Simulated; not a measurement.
**¹⁷O fingerprints of the forms of Y2WO6**

Method: Kohn–Sham DFT, PBE, plane waves and PAW, scalar-relativistic, 420 eV cutoff. Q(¹⁷O) = -25.58 mb, I = 5/2. The cells come from the Materials Project (computed, not necessarily observed phases), with the atoms as given. Calculated pressures reach 3 GPa in size and forces 0.2 eV/Å in them. Spin–orbit coupling is left out, which moves gradients at and beside heavy atoms (W) by some per cent and at some sites by far more.

(1) A calculated ¹⁷O parameter set reads: |C_Q| = 0.651 MHz, η = 0.60 (share 17 %); |C_Q| = 0.661 MHz, η = 0.90 (share 17 %); |C_Q| = 0.876 MHz, η = 0.98 (share 17 %); |C_Q| = 1.16 MHz, η = 0.74 (share 17 %); |C_Q| = 1.25 MHz, η = 0.94 (share 17 %); |C_Q| = 2.28 MHz, η = 0.70 (share 17 %). Which structure does it belong to?
A. P2_12_12_1, 36 atoms in the cell run; O sites: (1) 1 W at 2.01 Å, 3 Y at 2.29–2.40 Å. (2) 1 W at 1.96 Å, 2 Y at 2.28–2.40 Å; also 1 Y at 2.56 Å. (3) 1 W at 1.94 Å, 2 Y at 2.23–2.24 Å; also 1 Y at 3.25 Å. (4) 1 W at 1.89 Å, 2 Y at 2.31–2.32 Å. (5) 1 W at 1.86 Å, 2 Y at 2.29–2.30 Å. (6) 1 W at 1.91 Å, 2 Y at 2.33–2.40 Å; also 1 Y at 3.17 Å.
B. P2/c, 36 atoms in the cell run; O sites: (1) 1 W at 1.87 Å, 2 Y at 2.28–2.43 Å. (2) 1 W at 1.88 Å, 2 Y at 2.24–2.37 Å; also 1 Y at 3.23 Å. (3) 1 W at 1.96 Å, 3 Y at 2.34–2.53 Å. (4) 1 W at 1.85 Å, 2 Y at 2.31–2.32 Å. (5) 1 W at 2.06 Å, 3 Y at 2.24–2.44 Å. (6) 1 W at 2.03 Å, 3 Y at 2.26–2.40 Å.

Answers

(1) A. Y2WO6 in P2_12_12_1 gives |C_Q| = 0.651 MHz, η = 0.60 (share 17 %); |C_Q| = 0.661 MHz, η = 0.90 (share 17 %); |C_Q| = 0.876 MHz, η = 0.98 (share 17 %); |C_Q| = 1.16 MHz, η = 0.74 (share 17 %); |C_Q| = 1.25 MHz, η = 0.94 (share 17 %); |C_Q| = 2.28 MHz, η = 0.70 (share 17 %); there O has 1 W at 1.89 Å, 2 Y at 2.31–2.32 Å or 1 W at 1.86 Å, 2 Y at 2.29–2.30 Å or 1 W at 2.01 Å, 3 Y at 2.29–2.40 Å or 1 W at 1.96 Å, 2 Y at 2.28–2.40 Å; also 1 Y at 2.56 Å or 1 W at 1.94 Å, 2 Y at 2.23–2.24 Å; also 1 Y at 3.25 Å or 1 W at 1.91 Å, 2 Y at 2.33–2.40 Å; also 1 Y at 3.17 Å. Y2WO6 in P2/c gives |C_Q| = 1.53 MHz, η = 0.54 (share 17 %); |C_Q| = 1.86 MHz, η = 0.31 (share 17 %); |C_Q| = 2.15 MHz, η = 0.86 (share 17 %); |C_Q| = 2.19 MHz, η = 0.62 (share 17 %); |C_Q| = 2.26 MHz, η = 0.71 (share 17 %); |C_Q| = 2.34 MHz, η = 0.76 (share 17 %); there O has 1 W at 1.85 Å, 2 Y at 2.31–2.32 Å or 1 W at 1.87 Å, 2 Y at 2.28–2.43 Å or 1 W at 1.88 Å, 2 Y at 2.24–2.37 Å; also 1 Y at 3.23 Å or 1 W at 2.06 Å, 3 Y at 2.24–2.44 Å or 1 W at 2.03 Å, 3 Y at 2.26–2.40 Å or 1 W at 1.96 Å, 3 Y at 2.34–2.53 Å.

Timing: of two timed runs behind this (inputs of 36 atoms), the shorter took 72 s of wall time and the longer 2.1 min, on one thread of Arm Neoverse V2 (where recorded). Launch command: `dft run input.yaml --threads 1 --pin off --max-ram 3072MiB --backend cpu --events-out ev --progress --plain --runs-dir out`. Some hosts were shared, so the times are rough. The program was a development build.
